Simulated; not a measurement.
A crystal relaxed with r2SCAN+rVV10 in a PAW code has space group P2_1/m (No. 11) and a = 5.457 Å, b = 3.764 Å, c = 9.480 Å, β = 97.6°.

```csv
atom,site,x,y,z
Zr,2e,0.2856,0.2500,0.6563
Xx,2e,0.7631,0.2500,0.5548
Xx,2e,0.4564,0.2500,0.1734
Xx,2e,0.8850,0.2500,0.1678
```

r2SCAN gives an indirect gap of 0.66 eV, from k = (-0.104, 0, 0.016) to Y₂; the least direct gap is 0.94 eV at Y₂. HSE06 gives an indirect gap of 1.09 eV, from k = (-0.104, 0, 0.016) to Y₂; the least direct gap is 1.42 eV at B. Meshes: r2SCAN 6×8×4, HSE06 4×4×2.

**Question.** Which element is Xx?
A. S
B. O
C. Te
D. Se

**Answer.** D. Xx is Se: an 8-atom cell of ZrSe3 started from a crystallographic database. Around Zr lie 8 Se at 2.73–2.90 Å; around Se lie 4 Zr at 2.73–2.90 Å; around Se lie 1 Se at 2.35 Å and 2 Zr at 2.74 Å; around Se lie 1 Se at 2.35 Å and 2 Zr at 2.76 Å.

Spin-unpolarised throughout; all numbers are computed.

The runs are scalar-relativistic, without spin-orbit coupling.

Where an edge lies off the special points, it is a point of the mesh or the k point where a search put PBE's edge or least direct gap, reused for the other functionals, whose own edges may lie a little apart.

Coordinates of k points refer to the reciprocal vectors of the primitive cell of the runs.

The meshes of the hybrids are coarse, so their gaps aren't converged to the digits shown.

Timing: 6 timed runs behind this (inputs of 8 atoms) took 31 s to 3.6 min of wall time each (median 73 s), on 2 threads of AMD EPYC 7R13 (Zen 3), plus one NVIDIA H100 GPU for 2 of the runs. For example: PBE band structure, 31 s on 2 threads; r2SCAN+rVV10 relaxation, 3.6 min on 2 threads. This isn't a like-for-like benchmark. The hosts were shared, and the program was a development build.
